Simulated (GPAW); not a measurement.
The system is SnTe.

```
Te Sn
1.0
     0.00000    3.15085    3.15085
     3.15085    0.00000    3.15085
     3.15085    3.15085    0.00000
Te Sn
1 1
Direct
  0.50000 0.50000 0.50000
  0.00000 0.00000 0.00000
```

* Program: GPAW 26.7.0
* Task: relaxation of cell and atoms
* Functional: PBEsol
* Dispersion: D3(BJ)+ATM
* Potentials or basis: PAW data sets generated in the run's folder for this functional
* Cutoff: 600 eV
* Basis: pw
* k mesh: 7 × 7 × 7
* Occupations: fermi-dirac, width 0.05 eV
* Spin: no spin polarisation

At the start: pressure -2.5 GPa; volume 31.28 Å³/atom.

Question: How do energy, volume and symmetry change on relaxing?

Answer: Over 4 steps the energy falls by 13.0 meV/atom and the volume is 29.66 Å³/atom (-5.2 %); space group Fm-3m (No. 225, to 0.05 Å).

The path:
```
step  energy change (eV)  largest force (eV/Å)  pressure (GPa)  volume (Å³)
   1              0.0000                0.0000           -2.46        62.56
   2             -0.0089                0.0000           -2.03        61.92
   3             -0.0258                0.0000            0.17        59.13
   4             -0.0259                0.0000           -0.01        59.33
```

Final structure:
```
CELL_PARAMETERS angstrom
0.00000 3.09562 3.09562
3.09562 0.00000 3.09562
3.09562 3.09562 0.00000
ATOMIC_POSITIONS crystal
Te 0.50000 0.50000 0.50000
Sn 0.00000 0.00000 0.00000
```

Caveat: the real-space grid changes only in steps as the cell moves.

Cost: the GPAW run behind this (2 atoms in its input) needed 50 s on one thread of Arm Neoverse V2. The host was shared with other jobs.
